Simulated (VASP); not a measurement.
Crystal: NbRh.

```
Rh Nb
1.0
     2.84200    0.00000    0.00000
     0.00000    2.84200    0.00000
     0.00000    0.00000    3.80900
Rh Nb
1 1
Direct
  0.50000 0.50000 0.50000
  0.00000 0.00000 0.00000
```

```yaml
Program: VASP 6.6.1
Task: relaxation of cell and atoms
Functional: PBE
Dispersion: TS-HI
Potentials_or_basis: VASP PAW PBE potentials, release 64 (Rh_pv, Nb_sv)
Cutoff: 600 eV
k_mesh: 9 × 9 × 7
Occupations: fermi-dirac, width 0.02 eV
Spin: no spin polarisation
```

At the start: pressure -7.8 GPa; volume 15.38 Å³/atom.

Where does the relaxation end?

Over 5 steps the energy falls by 22.5 meV/atom and the volume is 14.89 Å³/atom (-3.2 %); space group P4/mmm (No. 123, to 0.05 Å).

The path:
```
step  energy change (eV)  largest force (eV/Å)  pressure (GPa)  volume (Å³)
   1              0.0000                0.0000           -7.80        30.77
   2             -0.0249                0.0000           -4.01        30.28
   3             -0.0393                0.0000            1.02        29.68
   4             -0.0415                0.0000            0.83        29.70
   5             -0.0450                0.0000           -0.01        29.78
```

Final structure:
```cif
data_structure
_symmetry_space_group_name_H-M 'P 1'
_symmetry_Int_Tables_number 1
_cell_length_a 2.7867
_cell_length_b 2.7867
_cell_length_c 3.8345
_cell_angle_alpha 90.000
_cell_angle_beta 90.000
_cell_angle_gamma 90.000
_cell_volume 29.78
loop_
_atom_site_label
_atom_site_type_symbol
_atom_site_fract_x
_atom_site_fract_y
_atom_site_fract_z
_atom_site_occupancy
Rh1 Rh 0.50000 0.50000 0.50000 1
Nb1 Nb 0.00000 0.00000 0.00000 1
```

Caveat: pairwise dispersion overbinds metals, which lowers pressure and volume.

Run time: the VASP run behind this (2 atoms in its input) took 5.1 min of wall time on one MPI rank of AMD EPYC 9R45 (Zen 5). The host was shared with other jobs.
